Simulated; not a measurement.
Runs of the program on HgS. The structure is cubic, space group Fm-3m (No. 225). Conventional cell: a = 5.582 Å, b = 5.582 Å, c = 5.582 Å, α = 90.00°, β = 90.00°, γ = 90.00°. Hg (site symmetry m-3m) is surrounded by 6 S at 2.79 Å. S (site symmetry m-3m) has 6 Hg at 2.79 Å as nearest neighbours. Measurements of this composition are mostly on another form, of space group No. 152.

```csv
task,level,cell,k mesh,points for each segment of the path,mesh quality,gap on the mesh (eV),pressure (GPa),relaxed volume (Å³/atom)
relaxation of cell and atoms,PBEsol0,relaxed,4 × 4 × 4,-,coarse,none,0.0,20.13
relaxation of cell and atoms,BLYP,relaxed,8 × 8 × 8,-,not flagged,-,0.0,23.45
relaxation of cell and atoms,PBEsol+D4,relaxed,8 × 8 × 8,-,not flagged,none,0.0,(a)
relaxation of cell and atoms,revPBE+D3(BJ),relaxed,8 × 8 × 8,-,not flagged,-,0.0,20.36
relaxation of cell and atoms,PBEsol+D3(BJ),relaxed,8 × 8 × 8,-,not flagged,-,0.0,19.56
band structure,BLYP,as given,8 × 8 × 8,14,not flagged,none,4.8,-
relaxation of cell and atoms,revPBE,relaxed,8 × 8 × 8,-,not flagged,none,0.0,22.17
band structure,HSE03,as given,4 × 4 × 4,4,coarse,none,(b),-
relaxation of cell and atoms,RPBE+D4,relaxed,8 × 8 × 8,-,not flagged,none,0.0,(c)
relaxation of cell and atoms,HSE03,relaxed,4 × 4 × 4,-,coarse,none,0.0,(d)
relaxation of cell and atoms,BLYP+D3(BJ),relaxed,8 × 8 × 8,-,not flagged,-,0.0,21.24
relaxation of cell and atoms,BLYP+D4,relaxed,8 × 8 × 8,-,not flagged,-,0.0,21.54
```

Alike in all rows: potentials or basis built-in PAW; no spin polarisation; cutoff (eV) 420; smearing fermi-dirac 0.05 eV.

Fill in the values left out.

(a) 19.82; (b) -2.1; (c) 20.50; (d) 21.11.

Caveats: some runs use coarse meshes; the PAW data sets come from PBE, with cores solved anew for the run's functional, which leaves a small shift of forces and pressure; the plane-wave basis is chosen anew once the cell has moved, so the energies of steps on either side of that aren't comparable (some runs); pairwise dispersion overbinds metals, which lowers pressure and volume (some runs); spin-orbit coupling is left out, which moves the levels of the heavy elements (some runs); the thresholds are loose for stress (some runs).

A k mesh can miss the band edges, and the runs leave out spin-orbit coupling on Hg.

A gap of «none» marks a metal or a gap under the smearing width.

Runs at the PBE level aren't shown here.

Run times: 12 timed runs behind this (inputs of 2 atoms) took 1.7 to 72 s of wall time each (median 5.4 s), on 2 threads of various Arm Neoverse processors. Among them: BLYP band structure, 1.7 s; revPBE cell relaxation, 3 s; BLYP+D3(BJ) cell relaxation, 5 s; RPBE+D4 cell relaxation, 6.1 s; HSE03 cell relaxation, 28 s; HSE03 band structure, 72 s. Launch command: `dft run input.yaml --threads 2 --pin off --max-ram 5632MiB --backend cpu --events-out ev --progress --plain --runs-dir out`. Each time covers all that its run computed. The hosts were shared, and the program was a development build.
